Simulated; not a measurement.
Cd2TeSe under changes of volume

One of the cells (32.025 Å³/atom); the others are scaled copies at fixed shape and fractional positions:

```xyz
4
Lattice="4.4999 0.0000 0.0000 0.0000 4.4999 0.0000 0.0000 0.0000 6.3264" Properties=species:S:1:pos:R:3 pbc="T T T"
Te    0.0000    0.0000    3.1632
Cd    0.0000    2.2499    1.4697
Cd    2.2499    0.0000    4.8567
Se    2.2499    2.2499    0.0000
```

The cell comes from a database or a generator and needn't be the stable form of this composition.

* Program: an electronic-structure code
* Functional: PBEsol
* Potentials or basis: all-electron LAPW, scalar-relativistic
* Cutoff: 239 eV (chosen from the basis error)
* Basis error allowed: 0.002 eV/atom
* k mesh: 6 × 6 × 4
* Occupations: fermi-dirac, width 0.05 eV
* Spin: no spin polarisation

```csv
volume (Å³/atom),energy over the lowest point (meV/atom),pressure (GPa),gap on the mesh (eV),largest force (eV/Å)
30.104,4.03,1.6,0.47,0.012
30.744,0.00,0.5,0.42,0.001
31.385,0.02,-0.5,0.38,0.010
32.025,3.62,-1.3,0.34,0.019
32.666,10.43,-2.1,0.30,0.027
33.306,20.07,-2.7,0.26,0.035
33.947,?,?,?,?
```

Problem. What does the run at 33.947 Å³/atom give?

Solution. Energy over the lowest point 32.22 meV/atom; pressure -3.3 GPa; gap on the mesh 0.22 eV; largest force 0.041 eV/Å.

Worked out: A Birch-Murnaghan fit of order 3 (a polynomial in V^(-2/3)) to the other rows has its minimum at 31.06 Å³/atom with B0 = V·E''(V) = 46 GPa and B' = 4.7 at fixed shape and positions, which overstates the stiffness. It gives 32.25 meV/atom at 33.947 Å³/atom, against the run's 32.22, and -dE/dV = -3.3 GPa, against -3.3. A straight line through the other rows of the gap, of slope -2.05 eV per unit of ln V (its deformation potential), extrapolates to 0.22 eV, against the run's 0.22.

Energies are extrapolated to zero smearing.

Caveats: spin-orbit coupling is left out, which moves the levels of the heavy elements.

Time and hardware: 7 timed runs behind this (PBEsol single point; inputs of 4 atoms) needed 49 to 54 s of wall time each (median 51 s), on 2 threads of Arm Neoverse V1. Launch command: `dft run input.yaml --threads 2 --pin off --max-ram 6144MiB --backend cpu --events-out ev --progress --plain --runs-dir out`. The hosts were shared with other jobs. The program was a development build.
